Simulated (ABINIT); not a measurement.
# TiS (P-6m2) in ABINIT: further runs, part 2 of 2

ABINIT 10.8.3 (patched build). Earlier steps stand in the parts before.

**6. Single point, PBE**

Contents of run.abi:

```
# Pseudopotentials
pp_dirpath "./"
pseudos "Ti.GGA_PBE-JTH.xml, S.GGA_PBE-JTH.xml"

# Structure
acell 3*1.0 Angstrom
rprim
     3.2671707815     0.0000000000     0.0000000000
    -1.6335853908     2.8294528953     0.0000000000
     0.0000000000     0.0000000000     3.2170621100
ntypat 2
znucl 22 16
natom 2
typat 1 2
xcart
     1.6335853909     0.9431509650     0.0000000000
     0.0000000000     0.0000000000     1.6085310550 Angstrom

# Plane-wave basis
ecut 20.0
pawecutdg 40.0
pawxcdev 0

# k points
kptopt 1
ngkpt 9 9 8
nshiftk 1
shiftk 0.0 0.0 0.0

# Exchange and correlation
ixc 11

# Bands and occupations
nband 13
occopt 3
tsmear 0.05 eV

# SCF cycle
nstep 100
tolvrs 1.0e-9

# Output
iomode 3
prtwf 0
prtden 0
prteig 0
prtebands 0
```

Potentials or basis: JTH PAW PBE v2.0.

The run is started by

```
$ abinit run.abi > log 2>&1
```

run.abo:

```text
.Version 10.8.3 of ABINIT
 Symmetries : space group P-6 m 2 (#187); Bravais hP (primitive hexag.)
================================================================================
 Values of the parameters that define the memory need of the present run
     intxc =       0    ionmov =       0      iscf =      17    lmnmax =      18
     lnmax =       6     mgfft =      27  mpssoang =       3    mqgrid =    3001
     natom =       2  nloc_mem =       2    nspden =       1   nspinor =       1
    nsppol =       1      nsym =      12    n1xccc =       1    ntypat =       2
    occopt =       3   xclevel =       2
       mpw =         870          nfft =       19683          nkpt =          60
 PAW method is used; the additional fine FFT grid is defined by:
   mgfftf=        36    nfftf =     46656
================================================================================
================================================================================

--------------------------------------------------------------------------------
------------- Echo of variables that govern the present computation ------------
--------------------------------------------------------------------------------
 -outvars: echo values of preprocessed input variables --------
            acell      1.8897261259E+00  1.8897261259E+00  1.8897261259E+00 Bohr
              amu      4.78800000E+01  3.20660000E+01
             ecut      2.00000000E+01 Hartree
                       outvar_i_n : Printing only first  50 k-points.
              ixc          11
                       outvar_i_n : Printing only first  50 k-points.
         kptrlatt        9    0    0      0    9    0      0    0    8
          kptrlen      4.86349305E+01
            natom           2
            nband          13
            ngfft          27      27      27
          ngfftdg          36      36      36
             nkpt          60
            nstep         100
             nsym          12
           ntypat           2
                       prtocc : prtvol=0, do not print more k-points.
           occopt           3
        pawecutdg      4.00000000E+01 Hartree
         pawxcdev           0
           prtden           0
        prtebands           0
           prteig           0
            prtwf           0
            rprim      3.2671707815E+00  0.0000000000E+00  0.0000000000E+00
                      -1.6335853908E+00  2.8294528953E+00  0.0000000000E+00
                       0.0000000000E+00  0.0000000000E+00  3.2170621100E+00
          spgroup         187
           tolvrs      1.00000000E-09
           tsmear      1.83746611E-03 Hartree
            typat      1  2
           useylm           1
                       outvars : Printing only first  50 k-points.
           xangst      1.6335853909E+00  9.4315096500E-01  0.0000000000E+00
                       1.6666663946E-10 -9.9999853196E-11  1.6085310550E+00
            xcart      3.0870289921E+00  1.7822970192E+00  0.0000000000E+00
                       3.1495430290E-10 -1.8897233517E-10  3.0396831590E+00
             xred      6.6666666670E-01  3.3333333330E-01  0.0000000000E+00
                       3.3341292690E-11 -3.5342469692E-11  5.0000000000E-01
            znucl       22.00000   16.00000

================================================================================

 chkinp: Checking input parameters for consistency.

================================================================================
== DATASET  1 ==================================================================

--- !DatasetInfo
iteration_state: {dtset: 1, }
dimensions: {natom: 2, nkpt: 60, mband: 13, nsppol: 1, nspinor: 1, nspden: 1, mpw: 870, }
cutoff_energies: {ecut:  20.0, pawecutdg:  40.0, }
electrons: {nelect:   1.80000000E+01, charge:   0.00000000E+00, occopt:   3.00000000E+00, tsmear:   1.83746611E-03, }
meta: {optdriver: 0, ionmov: 0, optcell: 0, iscf: 17, paral_kgb: 0, }
...

 Exchange-correlation functional for the present dataset will be:
  GGA: Perdew-Burke-Ernzerhof functional - ixc=11
[... 92 lines left out ...]
- [ -4.36122438E-29,   2.51795407E-29,  -0.00000000E+00, ]
force_length_stats: {min:   5.03590815E-29, max:   5.03590815E-29, mean:   5.03590815E-29, }
...

 Integrated electronic density in atomic spheres:
 ------------------------------------------------
 Atom  Sphere_radius  Integrated_density
    1        2.30803         10.23218061
    2        1.90380          3.64600883

================================================================================

 ----iterations are completed or convergence reached----

 Mean square residual over all n,k,spin=   16.285E-08; max=  10.351E-05
 reduced coordinates (array xred) for    2 atoms
       0.666666666700      0.333333333298      0.000000000000
       0.000000000033     -0.000000000035      0.500000000000
 rms dE/dt=  3.1092E-28; max dE/dt=  5.3853E-28; dE/dt below (all hartree)
    1       0.000000000000      0.000000000000      0.000000000000
    2       0.000000000000     -0.000000000000      0.000000000000

 cartesian coordinates (angstrom) at end:
    1      1.63358539090000     0.94315096500000     0.00000000000000
    2      0.00000000016667    -0.00000000010000     1.60853105500000

 cartesian forces (hartree/bohr) at end:
    1      0.00000000000000    -0.00000000000000    -0.00000000000000
    2     -0.00000000000000     0.00000000000000    -0.00000000000000
 frms,max,avg= 2.9074829E-29 4.3612244E-29   0.000E+00  0.000E+00  0.000E+00 h/b

 cartesian forces (eV/Angstrom) at end:
    1      0.00000000000000    -0.00000000000000    -0.00000000000000
    2     -0.00000000000000     0.00000000000000    -0.00000000000000
 frms,max,avg= 1.4950878E-27 2.2426317E-27   0.000E+00  0.000E+00  0.000E+00 e/A
 length scales=  1.889726125908  1.889726125908  1.889726125908 bohr
              =  1.000000000000  1.000000000000  1.000000000000 angstroms
 Fermi (or HOMO) energy (hartree) =   0.36390   Average Vxc (hartree)=  -0.42587
 Eigenvalues (hartree) for nkpt=  60  k points:
 kpt#   1, nband= 13, wtk=  0.00154, kpt=  0.0000  0.0000  0.0000 (reduced coord)
  -1.73966   -0.86947   -0.86301   -0.86301   -0.21570    0.24771    0.24771    0.26300
   0.28548    0.41182    0.41182    0.45982    0.45982
      occupation numbers for kpt#   1
   2.00000    2.00000    2.00000    2.00000    2.00000    2.00000    2.00000    2.00000
   2.00000    0.00000    0.00000    0.00000    0.00000
 prteigrs : prtvol=0 or 1, do not print more k-points.

--- !EnergyTerms
iteration_state     : {dtset: 1, }
comment             : Components of total free energy in Hartree
kinetic             :  1.23765053117796E+01
hartree             :  1.33273101720050E+01
xc                  : -7.00593717318390E+00
Ewald energy        : -5.26993812529906E+01
psp_core            :  2.57681484580180E+00
local_psp           : -3.94803531886280E+01
PAW spherical_terms :  1.82207415117031E+00
internal            : -6.90829671340459E+01
'-kT*entropy'       : -1.01325226914324E-04
total_energy        : -6.90830684592728E+01
total_energy_eV     : -1.87984605890282E+03
...

--- !EnergyTermsDC
iteration_state     : {dtset: 1, }
comment             : '"Double-counting" decomposition of free energy'
band_energy         : -7.24068565184353E+00
Ewald energy        : -5.26993812529906E+01
psp_core            :  2.57681484580180E+00
xc_dc               : -1.28222899624303E+01
PAW spherical_terms :  1.10257456849848E+00
internal            : -6.90829674529641E+01
'-kT*entropy'       : -1.01325226914324E-04
total_energy_dc     : -6.90830687781910E+01
total_energy_dc_eV  : -1.87984606758103E+03
...

--- !EnergyTermsWithPAWCore
iteration_state     : {dtset: 1, }
comment             : 'Components of total free energy, including PAW core contributions'
Total energy        : -1.25311576107056E+03
Total energy DC     : -1.25311576138948E+03
Total energy (eV)   : -3.40990169854174E+04
Total energy DC (eV): -3.40990169940956E+04
...

 Cartesian components of stress tensor (hartree/bohr^3)
  sigma(1 1)= -1.19789758E-05  sigma(3 2)=  0.00000000E+00
  sigma(2 2)= -1.19789760E-05  sigma(3 1)=  0.00000000E+00
  sigma(3 3)= -5.76813723E-06  sigma(2 1)=  2.26679299E-13

-Cartesian components of stress tensor (GPa)         [Pressure=  2.9152E-01 GPa]
- sigma(1 1)= -3.52433636E-01  sigma(3 2)=  0.00000000E+00
- sigma(2 2)= -3.52433641E-01  sigma(3 1)=  0.00000000E+00
- sigma(3 3)= -1.69704456E-01  sigma(2 1)=  6.66913524E-09

== END DATASET(S) ==============================================================
================================================================================

 -outvars: echo values of variables after computation  --------
            acell      1.8897261259E+00  1.8897261259E+00  1.8897261259E+00 Bohr
           etotal     -6.9083068778E+01
            fcart      4.3612243848E-29 -2.5179540725E-29 -0.0000000000E+00
                      -4.3612243848E-29  2.5179540725E-29 -0.0000000000E+00
            rprim      3.2671707815E+00  0.0000000000E+00  0.0000000000E+00
                      -1.6335853908E+00  2.8294528953E+00  0.0000000000E+00
                       0.0000000000E+00  0.0000000000E+00  3.2170621100E+00
           strten     -1.1978975804E-05 -1.1978975974E-05 -5.7681372320E-06
                       0.0000000000E+00  0.0000000000E+00  2.2667929944E-13
           xangst      1.6335853909E+00  9.4315096500E-01  0.0000000000E+00
                       1.6666663946E-10 -9.9999853196E-11  1.6085310550E+00
             xred      6.6666666670E-01  3.3333333330E-01  0.0000000000E+00
                       3.3341292690E-11 -3.5342469692E-11  5.0000000000E-01
 Calculation completed.
```

Hardware: 1 thread of Arm Neoverse N1, shared host.

Results:

- Free energy: -1879.8461 eV
- Pressure: 0.3 GPa
- Band gap on the k mesh: none (metal or under the smearing width)
- Valence electrons inside the program's atomic spheres: Ti 10.23; S 3.65

Stress tensor (GPa, compression positive):
```
0.35 0.00 0.00
0.00 0.35 0.00
0.00 0.00 0.17
```

**7. Overview**

| potentials or basis | cutoff (eV) | fine-grid cutoff | gap on the mesh (eV) | pressure (GPa) |
| --- | --- | --- | --- | --- |
| PseudoDojo NC SR PBE v0.5 standard | 1143 | - | none | 0.2 |
| PseudoDojo NC SR PBE v0.5 stringent | 1143 | - | none | 0.2 |
| SG15 NC PBE v1.2 | 816 | - | none | 0.5 |
| SPMS NC PBE v1.0 | 816 | - | none | 0.2 |
| JTH PAW PBE v2.0 | 544 | 1088.46 eV | none | 0.3 |

Alike in all rows: task single point; level PBE; no spin polarisation; cell as given; k mesh 9 × 9 × 8; smearing fermi-dirac 0.05 eV.

Total energies depend on the potentials used, so only differences within one code and one set of settings carry meaning.
